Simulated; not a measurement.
## YNiC2: a fit and a missing row

YNiC2, Amm2, a = 3.558 Å, b = 4.480 Å, c = 5.927 Å. The structure is a Materials Project entry; whether it is the stable form wasn't checked. The program: PBEsol, PAW, 420 eV, Γ-centred 12×12×12 mesh on 4 atoms, Gaussian smearing 0.10 eV; no spin polarisation. Shape and atoms are relaxed at each volume; pressure is positive in compression.

```
V (Å³/atom) P (GPa)
     11.103    11.35
     11.458     5.23
     11.812     0.00
     12.166    -4.45
     12.521        ?
```

Q: Take V0 = 11.812 Å³/atom, fit the third-order Birch–Murnaghan form to the other rows, and predict the missing pressure.

A: With the Eulerian strain f = ½[(V0/V)^(2/3) − 1] and y = P/[3f(1 + 2f)^(5/2)], the form is the line y = B0 + 1.5 B0 (B0′ − 4) f. Rows (f, y): 0.02107, 162.0; 0.01025, 161.7; -0.00975, 159.8. Means f = 0.007190, y = 161.17; Σ(Δf)² = 0.0004890, ΣΔfΔy = 0.03635; the slope is their ratio. y = 160.6 + 74.34 f GPa, so B0 = 160.6 GPa and B0′ = 4 + 2 × (74.34)/(3 × 160.6) = 4.31. At V = 12.521, f = -0.01906, y = 159.18 and P = -8.26 GPa. The run gave -8.24 GPa, so the fit is 0.02 GPa too low, within twice the rms miss on the fitted rows (0.01 GPa). The form still works here, 33 % of the fitted range beyond its end.

Wall times with 4 atoms in the input, where recorded: PBEsol fixed-volume relaxation (3 runs), 5.7 to 7.7 min each; PBEsol cell relaxation, 11 min. They ran on one thread of Intel Xeon at 2.5 GHz (Skylake/Cascade Lake). The times give a sense of scale, and aren't a controlled comparison. The hosts were shared, and the program was a development build.
